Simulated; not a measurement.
Crystal: TaS2.

```
CELL_PARAMETERS angstrom
3.33852 0.00000 0.00000
-1.66926 2.89124 0.00000
0.00000 0.00000 12.55107
ATOMIC_POSITIONS crystal
Ta 0.00000 0.00000 0.75000
Ta 0.00000 0.00000 0.25000
S 0.33333 0.66667 0.37347
S 0.66667 0.33333 0.87347
S 0.66667 0.33333 0.62653
S 0.33333 0.66667 0.12653
```

The cell is a database's computed one.

Below is the output of the program for this cell. Logs are shortened: lines on timing, memory, paths and dates and some standing lists are left out, and cuts for length are marked.

```text
Warning: RAYON_NUM_THREADS=2 ignored (pool sized by the plan → 2); use --threads N
Engine: dft, x86_64-unknown-linux-gnu
Pseudopotentials: kind: paw
Pseudopotential: Ta, paw, valence charge 13, recommended cutoff 420 eV (normal), Ta.paw
Pseudopotential: S, paw, valence charge 6, recommended cutoff 420 eV (normal), S.paw
Functional definition: PBE
  parameter kappa = 0.804
  parameter beta = 0.06672455060314922
  exchange = pbe_x(kappa = kappa, mu = beta*pi^2/3)
  correlation = pbe_c(beta = beta)
Crystal: 6 atoms, lattice volume = 121.149 Å³
Basis set: ecut = 420 eV, 2393 PW (Γ), exchange–correlation on 48×48×180 points (8 copies of the dense FFT grid, shifted against one another)
Bands: 31, of which v1, the nominal top of the filled ones, is band 25 counted from 1 (24 counted from 0)
Symmetry: 24 space group operations
Space group: P63/mmc (ITA 194), of the structure as read, at distance tolerance 4.9e-5 Å
k-points: 24 of 243
Non-local potential: Ta, projectors of the file, l = 0: 3, l = 1: 2, l = 2: 2, l = 3: 1
Non-local potential: S, projectors of the file, l = 0: 2, l = 1: 2, l = 2: 2
PAW form: soft (Blöchl's): semilocal exchange-correlation on the pseudo side does not see the compensation charge
PAW one-centre angular grid: Ta, 590 points (default); XC on 64 Gauss nodes
PAW one-centre angular grid: S, 110 points (default); XC on 64 Gauss nodes
Initial density: superposition of atomic densities (neutral atoms: chi_scale 0, normalization atom), corrected by the library's trained network
Initial wavefunctions: pseudopotential atomic-orbital guess
Functional: x = pbe(κ = 0.804, μ = 0.2195149727645171), c = pbe(β = 0.06672455060314922)
SCF iter   1: F=—  HF=-23479.088395 eV  |F-HF|=—  |Δ(HF+E_count)|=         —  Δρ=3.30e-3  dr2=4.37e-3  ethr=1.77e-3  ⟨swp⟩=6.1  Hψ=3422  notcnv=0
preconditioner: auto → LDOS  [metal: Δε(μ)=0.005 eV  Ē_g=8.167 eV  σ=0.012 eV  W_gap=0.23  n_scr=26 (ndim 8)  ℏωp=19.7 eV  f_vac=0.022  D(μ)=11.22/eV (n_scr^D=136)  β→1.0]
SCF iter   2: F=—  HF=-23479.097299 eV  |F-HF|=—  |Δ(HF+E_count)|=   8.90e-3  Δρ=7.75e-4  dr2=6.55e-4  ethr=8.73e-6  ⟨swp⟩=2.6  Hψ=1647  notcnv=0  defer=36
SCF iter   3: F=—  HF=-23479.097423 eV  |F-HF|=—  |Δ(HF+E_count)|=   1.24e-4  Δρ=3.73e-4  dr2=2.41e-4  ethr=1.31e-6  ⟨swp⟩=2.0  Hψ=1128  notcnv=0  defer=12
automatic band count: iteration 3 solves 30 bands in place of 31: the levels show a gap, and the empty bands left out lie too high to hold charge; the band table lists the bands solved (type scf.n_extra_bands for more)
SCF iter   4: F=—  HF=-23479.097398 eV  |F-HF|=—  |Δ(HF+E_count)|=   2.41e-5  Δρ=1.34e-4  dr2=1.86e-5  ethr=4.81e-7  ⟨swp⟩=9.1  Hψ=2549  notcnv=0  defer=36
automatic band count: iteration 4 solves 31 bands in place of 30: the levels no longer show a gap clear of their residuals, so the SCF keeps every band
SCF iter   5: F=—  HF=-23479.097189 eV  |F-HF|=—  |Δ(HF+E_count)|=   2.10e-4  Δρ=3.83e-5  dr2=2.58e-6  ethr=3.71e-8  ⟨swp⟩=2.2  Hψ=1224  notcnv=0  defer=36
SCF iter   6: F=—  HF=-23479.097189 eV  |F-HF|=—  |Δ(HF+E_count)|=   4.67e-7  Δρ=1.10e-5  dr2=2.02e-7  ethr=5.15e-9  ⟨swp⟩=2.0  Hψ=987  notcnv=0  defer=36
SCF iter   7: F=-23479.097189 eV  HF=-23479.097189 eV  |F-HF|=1.86e-8  |Δ(HF+E_count)|=   1.61e-8  Δρ=3.32e-6  dr2=2.63e-8  ethr=2.00e-10  ⟨swp⟩=9.5  Hψ=2938  notcnv=0
SCF 1 converged in 7 iterations: F = -23479.097189 eV  dr2 = 2.63e-8
  greatest PAW one-centre occupation: 0.999 electrons in one spin orbital (limit 2), on the Ta atom at site 1 (counted from 0), in its partial waves of l = 0
SCF converged after 7 iterations
Free energy (F): -23479.097189 eV
Harris-Foulkes:  -23479.097189 eV  (|F-HF|=1.86e-8)
Internal energy: -23479.096411 eV  (E = F + TS)
E sigma→0 (E₀):  -23479.096800 eV
Entropy (-TS):   -0.000778 eV (-0.130 meV/atom)
Fermi energy:    8.936029 eV
--- Per-component energies (eV) ---
  E_band       = -412.764584
  E_kinetic    = 1160.424198
  E_local      = -3109.845610  (includes V_loc(G=0)·N_el)
  E_nonlocal   = 142.284113
  E_hartree    = 1199.838728
  E_xc         = -826.401504
  E_vxc        = -759.201718  (∫ρ·V_xc dr)
  E_paw        = -19194.490964  (= ΣΔE_a)
  E_vpaw       = -246.096073  (= ΣTr[D̂ρ^β])
  E_aug_tail   = 0.000296  (compensation charges beyond the density's cutoff)
  E_ewald      = -2850.905669
  E_smearing   = -0.000778  (= −TS)
  E_closure    = 0.000000  (closes the sum)
  Σ components = -23479.097189   (vs F -23479.097189, Δ=0.00e0)
--- Forces (eV/Å), atoms counted from 1 ---
  atom   1  Ta     0.00000000    -0.00000000     0.00000000
  atom   2  Ta    -0.00000000     0.00000000     0.00000000
  atom   3  S     -0.00000000     0.00000000     0.20514623
  atom   4  S     -0.00000000    -0.00000000     0.20514623
  atom   5  S      0.00000000    -0.00000000    -0.20514623
  atom   6  S      0.00000000     0.00000000    -0.20514623
  max |Σ_I F_I| component: 2.31e-17 eV/Å
--- Stress (GPa, compression-positive) ---
        0.736691       0.000000       0.000000
        0.000000       0.736691       0.000000
        0.000000       0.000000       2.707410
  P = ⅓ Tr σ = 1.3936 GPa (13.936 kbar)
--- Band table (eV; the first three rows and the last of 24) ---
  k-point 0: bands = ["-58.9811", "-58.9811", "-25.5002", "-25.5001", "-25.3894", "-25.3894", "-25.3894", "-25.3894", "-5.1737", "-5.0083", "-3.6566", "-3.3437", "2.9593", "3.8361", "6.4548", "6.4548", "6.4775", "6.4775", "6.6444", "7.5992", "7.5992", "7.6204", "7.6204", "8.5226", "9.7135", "10.6016", "12.1536", "12.1536", "12.2837", "12.2837", "12.3097"]
  k-point 1: bands = ["-58.9811", "-58.9811", "-25.5002", "-25.5002", "-25.3894", "-25.3894", "-25.3894", "-25.3894", "-5.1371", "-5.0552", "-3.5744", "-3.4187", "3.1414", "3.5679", "6.4603", "6.4603", "6.4717", "6.4717", "7.0709", "7.6047", "7.6047", "7.6153", "7.6153", "7.9407", "10.0884", "10.4746", "12.1714", "12.1714", "12.2237", "12.2237", "12.3556"]
  k-point 2: bands = ["-58.9795", "-58.9795", "-25.4935", "-25.4935", "-25.4250", "-25.4250", "-25.3976", "-25.3976", "-5.0035", "-4.8395", "-3.5988", "-3.3030", "3.1672", "4.0362", "5.9538", "5.9903", "6.3153", "6.6022", "6.6338", "7.0914", "7.3228", "7.3691", "7.6318", "8.5800", "9.6189", "10.1602", "11.9900", "12.1530", "12.1720", "12.2552", "12.3079"]
  k-point 23: bands = ["-58.9660", "-58.9660", "-25.6140", "-25.6140", "-25.5774", "-25.5774", "-25.4355", "-25.4355", "-3.1529", "-3.1529", "-2.9140", "-2.9140", "3.9792", "3.9792", "4.2172", "4.3158", "5.0080", "5.0080", "5.4895", "5.4895", "6.1544", "6.3388", "7.2123", "7.2123", "9.6681", "9.6681", "11.2854", "11.3009", "13.0984", "13.0984", "13.9466"]
```

**Question.** What input gives this log?

**Answer.** Single point with PBE, no spin polarisation. The files as run (others can give the same):

input.yaml
```yaml
crystal:
  lattice:
    - [3.3385202152, 0.0, 0.0]
    - [-1.6692601076, 2.8912433174, 0.0]
    - [0.0, 0.0, 12.55107349]
  atoms:
    - { symbol: Ta, position: [0.0, 0.0, 0.75] }
    - { symbol: Ta, position: [0.0, 0.0, 0.25] }
    - { symbol: S, position: [0.3333333333, 0.6666666667, 0.37346722] }
    - { symbol: S, position: [0.6666666667, 0.3333333333, 0.87346722] }
    - { symbol: S, position: [0.6666666667, 0.3333333333, 0.62653278] }
    - { symbol: S, position: [0.3333333333, 0.6666666667, 0.12653278] }
hamiltonian:
  xc: pbe
  pseudopotentials: { kind: paw }
kpoints:
  mp_grid: { grid: [9, 9, 3] }
scf:
  occupations: { method: gaussian, width: 0.012 }
output:
  forces: true
  stress: true
  eigenvalues: true
```

Potentials or basis: built-in PAW.
Launch:
```bash
$ dft run input.yaml --threads 2 --pin off --max-ram 5632MiB --backend cpu --events-out ev --progress --plain --runs-dir out
```

Caveat: this functional lacks dispersion, which binds the layers, so the pressure and a relaxed spacing across them are unreliable.

Cost: the PBE single point behind this (6 atoms in its input) took 5.5 s of wall time on 2 threads of Intel Xeon at 2.5 GHz (Skylake/Cascade Lake), with a peak memory of 0.44 GiB. The host was shared, and the program was a development build.
